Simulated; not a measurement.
**LiBeH3, one structure, two calculations**

Cell: a COD entry (perhaps calculated rather than measured), its atoms then relaxed with PBE in this cell.

```cif
data_LiBeH3
_symmetry_space_group_name_H-M 'Pnma'
_symmetry_Int_Tables_number 62
_cell_length_a 4.5361
_cell_length_b 6.2993
_cell_length_c 4.4104
_cell_angle_alpha 90.000
_cell_angle_beta 90.000
_cell_angle_gamma 90.000
loop_
_atom_site_label
_atom_site_type_symbol
_atom_site_symmetry_multiplicity
_atom_site_Wyckoff_symbol
_atom_site_fract_x
_atom_site_fract_y
_atom_site_fract_z
Li Li 4 c 0.4485 0.7500 0.4897
Be Be 4 b 0.0000 0.0000 0.5000
H9 H 8 d 0.7068 0.9632 0.2914
H17 H 4 c 0.9838 0.2500 0.4279
```

One atom of each set is listed.

First run. Method: Kohn–Sham DFT, PBE, plane waves and PAW, scalar-relativistic, 420 eV cutoff, Γ-centred 6×5×6 k-points, Fermi–Dirac smearing 0.02 eV.

```
site  V_zz (10²¹ V/m²)     η
  Li             0.031  0.89
  Be             0.064  0.56
  H9              0.71  0.10
 H17              0.75  0.18
```

Second run. The same atoms and settings, except that the functional is r2SCAN and the cutoff is 500 eV.

Question: What does the second run give?

Answer: 

```json
{"site": "Li", "V_zz": "0.031", "η": "0.84", "change of V_zz": "0.00"}
{"site": "Be", "V_zz": "0.064", "η": "0.63", "change of V_zz": "0.00"}
{"site": "H9", "V_zz": "0.72", "η": "0.09", "change of V_zz": "+0.01"}
{"site": "H17", "V_zz": "0.76", "η": "0.18", "change of V_zz": "+0.01"}
```

No V_zz moves by more than 0.01.

Time and hardware: of two timed runs behind this (inputs of 20 atoms), the shorter took 25 s of wall time and the longer 44 s, on one thread of Arm Neoverse V1. Launch command: `dft run input.yaml --threads 1 --pin off --max-ram 2560MiB --backend cpu --events-out ev --progress --plain --runs-dir out`. The hosts were shared with other jobs. The program was a development build.
